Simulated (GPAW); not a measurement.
Crystal: MnPt3.

```
CELL_PARAMETERS angstrom
3.90000 0.00000 0.00000
0.00000 3.90000 0.00000
0.00000 0.00000 3.90000
ATOMIC_POSITIONS crystal
Pt 0.50000 0.50000 0.00000
Pt 0.50000 0.00000 0.50000
Pt 0.00000 0.50000 0.50000
Mn 0.00000 0.00000 0.00000
```

Base run:

* Program: GPAW 26.7.0
* Functional: PBE
* Potentials or basis: GPAW PAW data sets (gpaw-data 1.2.1)
* Cutoff: 600 eV
* Basis: pw
* k mesh: 7 × 7 × 7
* Occupations: fermi-dirac, width 0.05 eV
* Spin: collinear spin, ferromagnetic start
* Starting moments: [0.0, 0.0, 0.0, 4.0] μB
* Hubbard terms: Pt d U = 3 eV

Its results: band gap on the k mesh none (metal or under the smearing width); pressure 2.8 GPa; net moment 5.03 μB per cell; site moments Pt +0.43; Mn +3.71 μB.

Task: The run is repeated on the same cell with these changes: hubbard terms from Pt d U = 3 eV to none. What comes out?

Result: Band gap on the k mesh none (metal or under the smearing width); pressure 4.8 GPa; net moment 4.21 μB per cell; site moments Pt +0.15; Mn +3.65 μB.

Caveats: the U is typed as a test and isn't derived for this compound (some runs).

Wall time of the runs with 4 atoms in the input: PBE single point, 1.9 min; PBE+U single point, 2.4 min. They ran on one thread of Arm Neoverse V2. Each time covers all that its run computed. The hosts were shared with other jobs.
